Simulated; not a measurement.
## Ta-181 nuclear quadrupole resonance in KTaF6

Cell: a computed structure from the Materials Project (it need not be an observed phase), atoms as given.

```cif
data_KTaF6
_symmetry_space_group_name_H-M 'P-4c2'
_symmetry_Int_Tables_number 116
_cell_length_a 5.2887
_cell_length_b 5.2887
_cell_length_c 9.9723
_cell_angle_alpha 90.000
_cell_angle_beta 90.000
_cell_angle_gamma 90.000
loop_
_atom_site_label
_atom_site_type_symbol
_atom_site_symmetry_multiplicity
_atom_site_Wyckoff_symbol
_atom_site_fract_x
_atom_site_fract_y
_atom_site_fract_z
K K 2 c 0.0000 0.0000 0.0000
Ta Ta 2 b 0.5000 0.5000 0.2500
F5 F 4 e 0.2418 0.2418 0.2500
F9 F 8 j 0.3072 0.6724 0.1141
```

One atom of each set is listed.

Computed with an electronic-structure code: DFT, r2SCAN, plane waves and PAW, scalar-relativistic, 500 eV cutoff, Γ-centred 4×4×2 k-points, Fermi–Dirac smearing 0.02 eV.

Ta-181: I = 7/2, Q = 3170 mb (year-2017 value). Static lattice, zero field.

(1) Predict the zero-field Ta-181 lines of each site.

## Answers

(1) For I = 7/2 and η = 0 the lines are |C_Q|/14 times 1, 2 and 3; η shifts the lowest up most.

| site | atoms | V_zz (10²¹ V/m²) | C_Q (MHz) | η | line frequencies (MHz) |
| --- | --- | --- | --- | --- | --- |
| Ta | 2 | -1.82 | -139 | 0.19 | 11.2, 19.5, 29.8 |

The largest force is 0.6 eV/Å, so the atoms aren't at the calculated equilibrium and relaxing them would move these values. Without spin–orbit coupling the gradients at and beside Ta can be off by some per cent, at some sites by more. With these PAW files V_zz is typically within 2 to 3 % of all-electron values, but misses above 10 % occur on Ta.

The run took 42 s of wall time (42 s of CPU time) and 1.1 GiB at its peak, on 1 thread of Intel Xeon Platinum 8375C CPU @ 2.90GHz (Ice Lake) (x86_64; 48 cores open to the job, memory cap 2.5 GiB, no GPU), a shared host with a load of 0.5 a core.
